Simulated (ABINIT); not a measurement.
SnSeS:

```
CELL_PARAMETERS angstrom
3.76020 0.00000 0.00000
-1.88010 3.25643 0.00000
0.00000 0.00000 6.36403
ATOMIC_POSITIONS crystal
Sn 0.33333 0.66667 0.00765
Se 0.00000 0.00000 0.75771
S 0.66667 0.33333 0.23464
```

The cell comes from a database or a generator and needn't be the stable form of this composition.

Base run:

| Quantity | Value |
| --- | --- |
| Program | ABINIT 10.8.3 (patched build) |
| Functional | LDA |
| Potentials or basis | PseudoDojo NC SR LDA v0.4.1 standard |
| Cutoff | 1088 eV |
| k mesh | 6 × 6 × 3 |
| Occupations | fermi-dirac, width 0.05 eV |
| Spin | no spin polarisation |

Its results: band gap on the k mesh 0.83 eV, indirect (least direct gap 1.17 eV); pressure -2.2 GPa; largest force 0.083 eV/Å.

Question: The run is repeated on the same cell with these changes: functional from LDA to PBEsol; potentials or basis from PseudoDojo NC SR LDA v0.4.1 standard to PseudoDojo NC SR PBEsol v0.4.1 standard; cutoff from 1088 eV to 1061 eV. What comes out?

Answer: Band gap on the k mesh 0.91 eV, indirect (least direct gap 1.30 eV); pressure -0.6 GPa; largest force 0.068 eV/Å.

Caveats: spin-orbit coupling is left out, which moves the levels of the heavy elements; an odd mesh through Γ misses points on the zone boundary, where band edges often lie; this functional lacks dispersion, which binds the layers, so the pressure and a relaxed spacing across them are unreliable (some runs).

Wall time of the runs with 3 atoms in the input: PBEsol single point, 23 s on 4 MPI ranks of Intel Xeon 6975P-C (Granite Rapids); LDA single point, 46 s on 4 MPI ranks of Intel Xeon Platinum 8375C (Ice Lake). Launch command: `mpirun --bind-to none -np 4 abinit run.abi > log 2>&1`. This isn't a like-for-like benchmark. The hosts were shared with other jobs.
